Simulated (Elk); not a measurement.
## CaHg with the speed of light scaled

```yaml
crystal:
  lattice:
    - [3.75465, 0.00000, 0.00000]
    - [0.00000, 3.75465, 0.00000]
    - [0.00000, 0.00000, 3.75465]
  atoms:
    - { symbol: Ca, position: [0.00000, 0.00000, 0.00000] }
    - { symbol: Hg, position: [0.50000, 0.50000, 0.50000] }
```

The cell is Materials Project entry mp-11286, used as a structure alone.

Computed with Elk 11.2.3 (with local patches); functional PBEsol, scalar-relativistic. Settings: a Γ-centred 8×8×8 k mesh, Fermi–Dirac smearing of 0.054 eV, R·Kmax = 7.5, lmax = 8, sphere radii Ca 2.64, Hg 3.08 bohr, no spin polarisation. Methods: all-electron APW+lo with Dirac cores.

Spin–orbit coupling is left out of the bands (the Dirac cores keep it), which matters for the heavy atoms. Elk's basis wasn't converged run by run.

The speed of light is multiplied by the factor in the first column at a fixed cell: 100 is the non-relativistic limit, and factors under 1 make relativity stronger than in nature. Core levels are depths below the Fermi level (valence top where gapped); d and s states are counted within 12 eV under the Fermi level.

```tsv
c/c0	N(EF), interpolated DOS (states/eV/atom)	Hg 5s (eV)	Hg 4p splitting (eV)	centre of filled d (eV)	filled s in the sphere (e)	sphere electrons − Z, Hg
0.85	0.63	129.8	163.62	-6.27	1.41	-0.288
1	0.61	115.4	104.24	?	1.25	-0.384
1.15	0.61	107.8	73.31	?	1.15	-0.442
100	0.61	89.7	0.01	-8.84	0.92	-0.596
```

Q: What belongs in the row "1", column "centre of filled d (eV)"?

A: -7.04.

Q: Give the missing entry: row "1.15", column "centre of filled d (eV)".

A: -7.50.

Q: One more run gave N(EF), interpolated DOS (states/eV/atom) = 0.61, Hg 5s (eV) = 90.5, Hg 4p splitting (eV) = 3.21, centre of filled d (eV) = -8.77, filled s in the sphere (e) = 0.93, sphere electrons − Z, Hg = -0.589. By which factor was the speed of light scaled?

A: 5. The s level of the table deepens steadily as c falls, which places it among the rows.

Q: How does the Hg 4p splitting scale with c?

A: From c/c0 = 0.85 to 1.15 it falls from 163.62 to 73.31 eV, a power of c^-2.66. First-order theory gives c^−2; the excess comes from higher orders in (Z/c)², which pull the p1/2 state in.

Time and hardware: 5 timed runs behind this (inputs of 2 atoms) took 17 to 19 s of wall time each (median 18 s), on one thread of Arm Neoverse V2. Launch command: `OMP_NUM_THREADS=1 elk`. The hosts were shared with other jobs.
